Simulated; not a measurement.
# CuO (P1): a series of runs

Aim: see how the results for CuO move with the level of theory and the settings. Levels: PBE, r2SCAN. Tasks: band structure, elastic constants.

Everything below comes from runs of the program. Logs are shortened: lines on timing, memory, paths and dates and some standing lists are left out, and cuts for length are marked.

### Step 1. The crystal as given

The typed cell holds 2 atoms: a = 2.993 Å, b = 2.993 Å, c = 2.993 Å, α = 60.00°, β = 60.00°, γ = 60.00°.

The cell comes from a database or a generator and needn't be the stable form of this composition.

### Step 2. Band structure, PBE

Contents of input.yaml:

```yaml
crystal:
  lattice:
    - [0.0, 2.11656, 2.11656]
    - [2.11656, 0.0, 2.11656]
    - [2.11656, 2.11656, 0.0]
  atoms:
    - { symbol: Cu, position: [0.02949772, 0.02810087, 0.90802599] }
    - { symbol: O, position: [0.47050228, 0.47189913, 0.59197401] }
hamiltonian:
  xc: pbe
  pseudopotentials: { kind: nc, accuracy: standard }
kpoints:
  mp_grid: { grid: [11, 11, 11] }
  band_path:
    path:
      - [[0.0, 0.0, 0.0], [0.5, 0.0, 0.5], [0.5, 0.25, 0.75], [0.375, 0.375, 0.75], [0.0, 0.0, 0.0], [0.5, 0.5, 0.5], [0.625, 0.25, 0.625], [0.5, 0.25, 0.75], [0.5, 0.5, 0.5], [0.375, 0.375, 0.75]]
      - [[0.625, 0.25, 0.625], [0.5, 0.0, 0.5]]
    npoints: 14
scf:
  occupations: { method: fermi_dirac, width: 0.05 }
  n_extra_bands: 6
output:
  forces: true
  stress: true
  eigenvalues: true
  fatbands: false
```

Potentials or basis: PseudoDojo standard (PBE files).

Started as:

```console
$ dft run input.yaml --threads 2 --pin off --max-ram 5632MiB --backend cpu --events-out ev --progress --plain --runs-dir out
```

Standard output:

```text
Warning: RAYON_NUM_THREADS=2 ignored (pool sized by the plan → 2); use --threads N
scf.n_extra_bands = 6 over 13 filled bands (N_el = 25.0): the run solves 19 bands
Engine: dft, aarch64-unknown-linux-gnu
Pseudopotentials: kind: nc
Pseudopotential: Cu, nc, valence charge 19, recommended cutoff 1251.723767 eV (normal), Cu.nc.paw (PseudoDojo's, or run here from an input of PseudoDojo's; its table is named by hamiltonian.pseudopotentials.accuracy)
Pseudopotential: O, nc, valence charge 6, recommended cutoff 1142.878222 eV (normal), O.nc.paw (PseudoDojo's, or run here from an input of PseudoDojo's; its table is named by hamiltonian.pseudopotentials.accuracy)
Functional definition: PBE
  parameter kappa = 0.804
  parameter beta = 0.06672455060314922
  exchange = pbe_x(kappa = kappa, mu = beta*pi^2/3)
  correlation = pbe_c(beta = beta)
Crystal: 2 atoms, lattice volume = 18.964 Å³
Basis set: ecut = 1251.723767 eV, 1917 PW (Γ), exchange–correlation on 72×72×72 points (8 copies of the dense FFT grid, shifted against one another)
Bands: 19, of which v1, the nominal top of the filled ones, is band 13 counted from 1 (12 counted from 0)
Symmetry: 1 space group operations
Space group: P1 (ITA 1), of the structure as read, at distance tolerance 2.7e-5 Å
k-points: 666 of 1331 (time reversal used)
Non-local potential: Cu, projectors of the file, l = 0: 2, l = 1: 2, l = 2: 2
Non-local potential: O, projectors of the file, l = 0: 2, l = 1: 2, l = 2: 1
Initial density: superposition of atomic densities (chi_scale 0.1, normalization cell, long waves kept (reshape's long-wave potential 0.00 eV rms))
Initial wavefunctions: pseudopotential atomic-orbital guess
Functional: x = pbe(κ = 0.804, μ = 0.2195149727645171), c = pbe(β = 0.06672455060314922)
SCF iter   1: F=—  HF=-5607.894637 eV  |F-HF|=—  |Δ(HF+E_count)|=         —  Δρ=8.75e-2  dr2=3.25e-1  ethr=3.10e-3  ⟨swp⟩=5.6  Hψ=60343  notcnv=0  defer=52
preconditioner: auto → none  [metal: Δε(μ)=0.002 eV  Ē_g=18.766 eV  σ=0.050 eV  W_gap=0.01  n_scr=8 (ndim 8)  ℏωp=35.2 eV  f_vac=0.000  D(μ)=2.47/eV (n_scr^D=26)  sad-step TF]
SCF iter   2: F=—  HF=-5607.824243 eV  |F-HF|=—  |Δ(HF+E_count)|=   7.04e-2  Δρ=3.78e-2  dr2=7.34e-2  ethr=1.30e-3  ⟨swp⟩=3.0  Hψ=28744  notcnv=0  defer=1006
SCF iter   3: F=—  HF=-5607.823729 eV  |F-HF|=—  |Δ(HF+E_count)|=   5.13e-4  Δρ=2.57e-2  dr2=6.80e-2  ethr=2.94e-4  ⟨swp⟩=3.6  Hψ=20813  notcnv=0  defer=1006
SCF iter   4: F=—  HF=-5607.811698 eV  |F-HF|=—  |Δ(HF+E_count)|=   1.20e-2  Δρ=4.27e-3  dr2=1.41e-3  ethr=2.72e-4  ⟨swp⟩=2.0  Hψ=21056  notcnv=0  defer=1008
SCF iter   5: F=—  HF=-5607.811754 eV  |F-HF|=—  |Δ(HF+E_count)|=   5.60e-5  Δρ=1.49e-3  dr2=9.74e-5  ethr=5.65e-6  ⟨swp⟩=2.6  Hψ=16166  notcnv=0  defer=1008
SCF iter   6: F=—  HF=-5607.811799 eV  |F-HF|=—  |Δ(HF+E_count)|=   4.47e-5  Δρ=1.81e-4  dr2=1.50e-6  ethr=3.90e-7  ⟨swp⟩=2.9  Hψ=20986  notcnv=0  defer=1008
SCF iter   7: F=-5607.811799 eV  HF=-5607.811799 eV  |F-HF|=1.46e-8  |Δ(HF+E_count)|=   7.49e-7  Δρ=3.58e-5  dr2=5.87e-8  ethr=4.00e-10  ⟨swp⟩=8.4  Hψ=65145  notcnv=0
SCF 1 converged in 7 iterations: F = -5607.811799 eV  dr2 = 5.87e-8
NSCF: frozen V_eff on 142 k-points
SCF converged after 7 iterations
Free energy (F): -5607.811799 eV
Harris-Foulkes:  -5607.811799 eV  (|F-HF|=1.46e-8)
Internal energy: -5607.790838 eV  (E = F + TS)
E sigma→0 (E₀):  -5607.801319 eV
Entropy (-TS):   -0.020962 eV (-10.481 meV/atom)
Fermi energy:    13.550321 eV
--- Per-component energies (eV) ---
  E_band       = -387.000171
  E_kinetic    = 2677.634181
  E_local      = -4839.905358  (includes V_loc(G=0)·N_el)
  E_nonlocal   = -982.714241
  E_hartree    = 1770.667306
  E_xc         = -748.363098
  E_vxc        = -783.359916  (∫ρ·V_xc dr)
  E_ewald      = -3485.109627
  E_smearing   = -0.020962  (= −TS)
  E_closure    = 0.000000  (closes the sum)
  Σ components = -5607.811799   (vs F -5607.811799, Δ=0.00e0)
--- Forces (eV/Å), atoms counted from 1 ---
  atom   1  Cu     0.62053450     0.56390527    -0.39384880
  atom   2  O     -0.62049928    -0.56388038     0.39385145
  max |Σ_I F_I| component: 3.52e-5 eV/Å
--- Stress (GPa, compression-positive) ---
       19.767171      -4.250003       3.511061
       -4.250003      18.898115       3.311293
        3.511061       3.311293      16.139242
  P = ⅓ Tr σ = 18.2682 GPa (182.682 kbar)
--- Band table (eV; the first three rows and the last of 666) ---
  k-point 0: bands = ["-98.6797", "-56.1611", "-56.1408", "-55.9991", "-6.1927", "8.9399", "8.9965", "9.6699", "11.0892", "11.1244", "13.0230", "13.3065", "13.3391", "14.9818", "30.4435", "31.6330", "31.7557", "32.3974", "35.4342"]
  k-point 1: bands = ["-98.6796", "-56.1612", "-56.1410", "-56.0003", "-6.1107", "8.8377", "8.8942", "9.3860", "11.1301", "11.1609", "12.6496", "13.4264", "13.4580", "15.6796", "28.8515", "31.3563", "31.4692", "33.3352", "34.8236"]
  k-point 2: bands = ["-98.6793", "-56.1617", "-56.1415", "-56.0036", "-5.8823", "8.5724", "8.5951", "8.6725", "11.2447", "11.2677", "12.2754", "13.7281", "13.7552", "16.9410", "26.6393", "30.3673", "30.4476", "33.7279", "34.7602"]
  k-point 665: bands = ["-98.6784", "-56.1734", "-56.1470", "-56.0030", "-4.9767", "6.0591", "8.3343", "9.2611", "11.3977", "11.4932", "12.0370", "13.1706", "13.7458", "20.4351", "22.5544", "27.0096", "29.3472", "34.3202", "37.1847"]
```

Run time: 74 s. Hardware: 2 threads of Arm Neoverse V1, shared host; peak memory 0.96 GiB.

Results:

| Property | Result |
| --- | --- |
| Free energy | -5607.8118 eV |
| Pressure | 18.3 GPa |
| Largest force | 0.926 eV/Å |
| Band gap on the k mesh | none (metal or under the smearing width) |

Forces on the atoms (eV/Å):
```
Cu   0.621  0.564 -0.394
O   -0.620 -0.564  0.394
```

Levels at the corners of the path, in eV from the Fermi level:
```
point  band 9  band 10  band 11  band 12  band 13  band 14  band 15  band 16  band 17  band 18
    Γ   -2.46    -2.43    -0.53    -0.24    -0.21     1.43    16.89    18.08    18.21    18.85
    X   -1.93    -1.77    -1.68    -1.31    -1.23     5.26    11.04    11.23    16.44    17.95
    W   -2.08    -1.71    -1.70    -1.55    -0.36     7.29    10.78    10.86    14.03    21.99
    K   -2.01    -1.86    -1.56    -1.01    -0.31     6.91    10.11    10.84    15.70    19.05
    Γ   -2.46    -2.43    -0.53    -0.24    -0.21     1.43    16.89    18.08    18.21    18.85
    L   -2.07    -2.03    -1.50    -0.33     0.47     6.45     9.14    14.68    15.10    19.80
    U   -2.69    -1.90    -1.60    -1.40    -0.20     6.75    10.44    10.92    16.40    18.51
    W   -2.08    -1.71    -1.70    -1.55    -0.36     7.29    10.78    10.86    14.03    21.99
    L   -2.07    -2.03    -1.50    -0.33     0.47     6.45     9.14    14.68    15.10    19.80
    K   -2.01    -1.86    -1.56    -1.01    -0.31     6.91    10.11    10.84    15.70    19.05
    U   -2.69    -1.90    -1.60    -1.40    -0.20     6.75    10.44    10.92    16.40    18.51
    X   -1.93    -1.77    -1.68    -1.31    -1.23     5.26    11.04    11.23    16.44    17.95
```

Caveat: so large a pressure means that the cell lies far from this level's equilibrium, or that cutoff or potentials fall short; an odd number of electrons without spin polarisation forces a metal; a magnetic or distorted state may lie lower; the run has no spin polarisation; semilocal functionals often make such compounds metallic where correlation or magnetic order opens a gap, which also shifts bond lengths. With open d or f shells a metallic result of PBE can be an artefact of self-interaction; +U or a hybrid may open a gap.

### Step 3. Elastic constants, r2SCAN

Contents of input.yaml:

```yaml
crystal:
  lattice:
    - [0.0, 2.11656, 2.11656]
    - [2.11656, 0.0, 2.11656]
    - [2.11656, 2.11656, 0.0]
  atoms:
    - { symbol: Cu, position: [0.02949772, 0.02810087, 0.90802599] }
    - { symbol: O, position: [0.47050228, 0.47189913, 0.59197401] }
hamiltonian:
  xc: r2scan
  pseudopotentials: { kind: paw }
kpoints:
  mp_grid: { grid: [9, 9, 9] }
scf:
  occupations: { method: fermi_dirac, width: 0.05 }
output:
  forces: true
  stress: true
elastic:
  mode: relaxed_ion
  stencil: two_point
```

Potentials or basis: built-in PAW.

Started as:

```console
$ dft run input.yaml --threads 2 --pin off --max-ram 5632MiB --backend cpu --events-out ev --progress --plain --runs-dir out
```

Standard output:

```text
Warning: RAYON_NUM_THREADS=2 ignored (pool sized by the plan → 2); use --threads N
[... 1 set-up line as earlier in the session ...]
Pseudopotentials: kind: paw
Pseudopotential: Cu, paw, valence charge 19, recommended cutoff 500 eV (meta_gga), Cu.paw
Pseudopotential: O, paw, valence charge 6, recommended cutoff 500 eV (meta_gga), O.paw
Functional definition: r2SCAN
  parameter k0 = 0.174
  parameter k1 = 0.065
  parameter a1 = 4.9479
  exchange = r2scan_x(k0 = k0, k1 = k1, a1 = a1)
  correlation = r2scan_c
Crystal: 2 atoms, lattice volume = 18.964 Å³
Basis set: ecut = 500 eV, 531 PW (Γ), exchange–correlation on 96×96×96 points (64 copies of the dense FFT grid, shifted against one another)
Bands: 17, of which v1, the nominal top of the filled ones, is band 13 counted from 1 (12 counted from 0)
[... 2 set-up lines as earlier in the session ...]
k-points: 365 of 729 (time reversal used)
Non-local potential: Cu, projectors of the file, l = 0: 3, l = 1: 2, l = 2: 3, l = 3: 1
[... 1 set-up line as earlier in the session ...]
PAW form: soft (Blöchl's): semilocal exchange-correlation on the pseudo side does not see the compensation charge
PAW frozen core: Cu, regenerated for the run's functional (the file was generated under x = pbe(κ = 0.804, μ = 0.2195149727645171), c = pbe(β = 0.06672455060314922))
PAW frozen core: O, regenerated for the run's functional (the file was generated under x = pbe(κ = 0.804, μ = 0.2195149727645171), c = pbe(β = 0.06672455060314922))
PAW one-centre angular grid: Cu, 590 points (default); XC on 160 Gauss nodes
PAW one-centre angular grid: O, 302 points (default); XC on 160 Gauss nodes
Initial density: superposition of atomic densities (neutral atoms: chi_scale 0, normalization atom), corrected by the library's trained network
[... 1 set-up line as earlier in the session ...]
Functional: x = r2scan, c = r2scan; τ floored in thin density (d = 2e-4 eV/Å³)
SCF iter   1: F=—  HF=-7197.940668 eV  |F-HF|=—  |Δ(HF+E_count)|=         —  Δρ=2.42e-2  dr2=5.61e-2  dr2_τ=4.83e-2  ethr=1.77e-3  ⟨swp⟩=5.9  Hψ=27263  notcnv=0
preconditioner: auto → none  [metal: Δε(μ)=0.007 eV  Ē_g=16.097 eV  σ=0.050 eV  W_gap=0.04  n_scr=8 (ndim 8)  ℏωp=35.2 eV  f_vac=0.000  D(μ)=2.80/eV (n_scr^D=58)  sad-step TF]
SCF iter   2: F=—  HF=-7197.946205 eV  |F-HF|=—  |Δ(HF+E_count)|=   5.54e-3  Δρ=9.28e-3  dr2=1.39e-2  dr2_τ=1.02e-3  ethr=2.24e-4  ⟨swp⟩=2.5  Hψ=13671  notcnv=0
SCF iter   3: F=—  HF=-7197.947851 eV  |F-HF|=—  |Δ(HF+E_count)|=   1.65e-3  Δρ=1.51e-2  dr2=2.69e-2  dr2_τ=1.83e-3  ethr=5.55e-5  ⟨swp⟩=2.0  Hψ=10899  notcnv=0
SCF iter   4: F=—  HF=-7197.943212 eV  |F-HF|=—  |Δ(HF+E_count)|=   4.64e-3  Δρ=2.27e-3  dr2=7.91e-4  dr2_τ=1.17e-4  ethr=5.55e-5  ⟨swp⟩=2.8  Hψ=12037  notcnv=0
SCF iter   5: F=—  HF=-7197.942999 eV  |F-HF|=—  |Δ(HF+E_count)|=   2.13e-4  Δρ=6.66e-4  dr2=3.84e-5  dr2_τ=1.74e-6  ethr=3.16e-6  ⟨swp⟩=2.3  Hψ=9642  notcnv=0
SCF iter   6: F=—  HF=-7197.943049 eV  |F-HF|=—  |Δ(HF+E_count)|=   5.05e-5  Δρ=2.51e-4  dr2=1.18e-5  dr2_τ=9.30e-7  ethr=1.54e-7  ⟨swp⟩=2.0  Hψ=10809  notcnv=0
SCF iter   7: F=—  HF=-7197.943047 eV  |F-HF|=—  |Δ(HF+E_count)|=   2.55e-6  Δρ=2.14e-5  dr2=4.33e-8  dr2_τ=1.97e-9  ethr=4.72e-8  ⟨swp⟩=2.3  Hψ=8552  notcnv=0
SCF iter   8: F=—  HF=-7197.943041 eV  |F-HF|=—  |Δ(HF+E_count)|=   6.02e-6  Δρ=3.58e-6  dr2=1.01e-9  dr2_τ=1.61e-10  ethr=1.73e-10  ⟨swp⟩=2.0  Hψ=8504  notcnv=0
SCF iter   9: F=—  HF=-7197.943041 eV  |F-HF|=—  |Δ(HF+E_count)|=  1.65e-10  Δρ=8.09e-7  dr2=6.32e-11  dr2_τ=4.17e-12  ethr=4.02e-12  ⟨swp⟩=2.2  Hψ=9997  notcnv=0
SCF iter  10: F=—  HF=-7197.943041 eV  |F-HF|=—  |Δ(HF+E_count)|=  2.73e-12  Δρ=8.85e-8  dr2=6.43e-13  dr2_τ=7.68e-14  ethr=2.53e-13 (applied; sched 1.00e-12)  ⟨swp⟩=2.4  Hψ=9358  notcnv=0
[... 323 lines left out ...]
  E_smearing   = -0.009154  (= −TS)
  E_closure    = 0.000000  (closes the sum)
  Σ components = -7198.356264   (vs F -7198.356264, Δ=0.00e0)
--- Forces (eV/Å), atoms counted from 1 ---
  atom   1  Cu     0.00000266     0.00000437    -0.00000448
  atom   2  O     -0.00000267    -0.00000439     0.00000449
  max |Σ_I F_I| component: 1.44e-8 eV/Å
--- Stress (GPa, compression-positive) ---
       -6.374577      -0.000000      -0.000000
       -0.000000      -6.374577       0.000000
       -0.000000      -0.000000      -6.374577
  P = ⅓ Tr σ = -6.3746 GPa (-63.746 kbar)
--- Band table (eV; the first three rows and the last of 365) ---
  k-point 0: bands = ["-103.0626", "-58.8944", "-58.8944", "-58.8944", "-7.7627", "10.3270", "10.3270", "10.3270", "10.3612", "10.3612", "10.3612", "10.7457", "10.7457", "14.8192", "31.8846", "32.3279", "32.3279"]
  k-point 1: bands = ["-103.0625", "-58.8961", "-58.8946", "-58.8946", "-7.6362", "9.2139", "9.5441", "9.5441", "10.4358", "10.4358", "10.6941", "11.5593", "11.5593", "15.6721", "29.0509", "31.7566", "31.7566"]
  k-point 2: bands = ["-103.0621", "-58.9006", "-58.8953", "-58.8953", "-7.2981", "7.6090", "8.7356", "8.7356", "10.6010", "10.6010", "10.9023", "12.4784", "12.4784", "17.2599", "26.2531", "30.0758", "30.0758"]
  k-point 364: bands = ["-103.0614", "-58.9088", "-58.8978", "-58.8968", "-6.5036", "5.4585", "7.7405", "7.8360", "10.9146", "10.9306", "11.3441", "13.1643", "13.5642", "19.9521", "23.0737", "26.4875", "27.7310"]
--- Elastic constants: 6 strain directions × 2 members + reference (group order 1) ---
  dense FFT box of the reference and of every strained cell: 24×24×24
  strains applied: 11, 22, 33, 23, 13, 12; error gains: componentwise 1.00 (the most a stress slope's error grows in a printed constant), spectral 1.00 (1 for all six strains in a standard setting)
  reference relaxed by the batch: 7 steps; max|allowed force component| 6.15e-1 eV/Å at the deck's positions, 4.38e-6 at the last accepted step, 4.47e-6 by the solve of record
  largest displacement 2.2e-1 Å; the constants are those of the deck's cell at these positions:
  atoms:
    - { symbol: Cu, position: [5.556376808856451e-8, 1.2463630810954024e-7, 0.9999997682989368] }
    - { symbol: O, position: [0.49999994443623175, 0.49999987536369184, 0.5000002317010629] }
  C = ∂σ_k/∂η_j (tension-positive GPa; Voigt order 11 22 33 23 13 12):
       199.931    164.672    164.672     -0.000     -0.000      0.000
       164.672    199.931    164.672     -0.000     -0.000      0.000
       164.672    164.672    199.931     -0.000     -0.000      0.000
        -0.000     -0.000     -0.000     62.397      0.000      0.000
        -0.000     -0.000     -0.000      0.000     62.397     -0.000
         0.000      0.000      0.000     -0.000     -0.000     62.396
  reference stress σ⁰ (GPa):      6.375      6.375      6.375     -0.000     -0.000      0.000
  C* (energy form; C + prestress term) asymmetry max|C*_kj − C*_jk| = 1.850e-5 GPa — a small one proves nothing (zero by symmetry where the batch's group is 432, −43m or m−3m); a large one is finite-difference/SCF noise where every solve meets its electron count
  moduli (Voigt/Reuss/Hill, GPa): K = 176.43/176.43/176.43   G = 44.49/30.95/37.72   E = 105.64   ν = 0.400
  mechanically stable: yes (min eigenvalue of sym C = 35.26 GPa)
  strain η (Voigt 11):  stress-route row diagonal C_11 = 199.93 GPa, energy-path curvature d²(F+E_count+ΔE)/dδ²/Ω₀ = 200.19 GPa
         δ    σ_11 (GPa)             F (eV)   n_scf  n_hpsi   n_pw
    -2.000e-3       5.9680       -7198.3577105       2   55698    531   relax 1 steps, max|allowed force component| 4.50e-6 eV/Å
     2.000e-3       6.7677       -7198.3546979       2   56615    531   relax 1 steps, max|allowed force component| 4.48e-6 eV/Å
  strain η (Voigt 22):  stress-route row diagonal C_22 = 199.93 GPa, energy-path curvature d²(F+E_count+ΔE)/dδ²/Ω₀ = 200.19 GPa
         δ    σ_22 (GPa)             F (eV)   n_scf  n_hpsi   n_pw
    -2.000e-3       5.9680       -7198.3577105       2   55882    531   relax 1 steps, max|allowed force component| 4.51e-6 eV/Å
     2.000e-3       6.7677       -7198.3546979       2   56541    531   relax 1 steps, max|allowed force component| 4.49e-6 eV/Å
  strain η (Voigt 33):  stress-route row diagonal C_33 = 199.93 GPa, energy-path curvature d²(F+E_count+ΔE)/dδ²/Ω₀ = 200.19 GPa
         δ    σ_33 (GPa)             F (eV)   n_scf  n_hpsi   n_pw
    -2.000e-3       5.9680       -7198.3577105       2   55812    531   relax 1 steps, max|allowed force component| 4.59e-6 eV/Å
     2.000e-3       6.7677       -7198.3546979       2   56389    531   relax 1 steps, max|allowed force component| 4.39e-6 eV/Å
  strain η (Voigt 23):  stress-route row diagonal C_44 = 62.40 GPa, energy-path curvature d²(F+E_count+ΔE)/dδ²/Ω₀ = 59.33 GPa
         δ    σ_23 (GPa)             F (eV)   n_scf  n_hpsi   n_pw
    -2.000e-3      -0.1248       -7198.3562346       2   57733    531   relax 1 steps, max|allowed force component| 4.50e-6 eV/Å
     2.000e-3       0.1248       -7198.3562346       2   57685    531   relax 1 steps, max|allowed force component| 4.48e-6 eV/Å
  strain η (Voigt 13):  stress-route row diagonal C_55 = 62.40 GPa, energy-path curvature d²(F+E_count+ΔE)/dδ²/Ω₀ = 59.33 GPa
         δ    σ_13 (GPa)             F (eV)   n_scf  n_hpsi   n_pw
    -2.000e-3      -0.1248       -7198.3562346       2   57763    531   relax 1 steps, max|allowed force component| 4.50e-6 eV/Å
     2.000e-3       0.1248       -7198.3562346       2   57715    531   relax 1 steps, max|allowed force component| 4.49e-6 eV/Å
  strain η (Voigt 12):  stress-route row diagonal C_66 = 62.40 GPa, energy-path curvature d²(F+E_count+ΔE)/dδ²/Ω₀ = 59.33 GPa
         δ    σ_12 (GPa)             F (eV)   n_scf  n_hpsi   n_pw
    -2.000e-3      -0.1248       -7198.3562346       2   57720    531   relax 1 steps, max|allowed force component| 4.49e-6 eV/Å
     2.000e-3       0.1248       -7198.3562346       2   57752    531   relax 1 steps, max|allowed force component| 4.49e-6 eV/Å
```

elastic.tsv:

```text
[... 17 lines left out ...]
6	9.3848438903e-8	8.8907375404e-8	2.0149939381e-7	-6.9305222511e-9	-3.4037592574e-7	6.2396497622e1	9.3921450423e-8	8.8980386925e-8	2.0157240533e-7	-6.9305222511e-9	-3.4037592574e-7	6.2396497622e1	4.7269630282e-10	1.0682456942e-9	1.1689488346e-10	1.1136780937e-9	1.5699662934e-9	1.3283556187e-2
```

It took 6.5 min on 2 threads of Arm Neoverse V1, shared host; peak memory 0.58 GiB.

What came out:

```yaml
Free_energy: -7198.3563 eV
Pressure: -6.4 GPa
Band_gap_on_the_k_mesh: none (metal or under the smearing width)
Elastic_constants_C11_C12_C44: 200, 165, 62 GPa
Voigt_bulk_modulus: 176 GPa
```

Elastic tensor in Voigt notation (GPa, in the Cartesian axes of the cell as first typed):
```
200 165 165   0   0   0
165 200 165   0   0   0
165 165 200   0   0   0
  0   0   0  62   0   0
  0   0   0   0  62   0
  0   0   0   0   0  62
```

Caveat: the cell is more than 3 GPa from zero pressure, which shifts response properties; elastic constants of metals need much finer meshes, so these are rough; an odd number of electrons without spin polarisation forces a metal; a magnetic or distorted state may lie lower; the run has no spin polarisation; semilocal functionals often make such compounds metallic where correlation or magnetic order opens a gap, which also shifts bond lengths; the PAW data sets come from PBE, with cores solved anew for the run's functional, which leaves a small shift of forces and pressure.
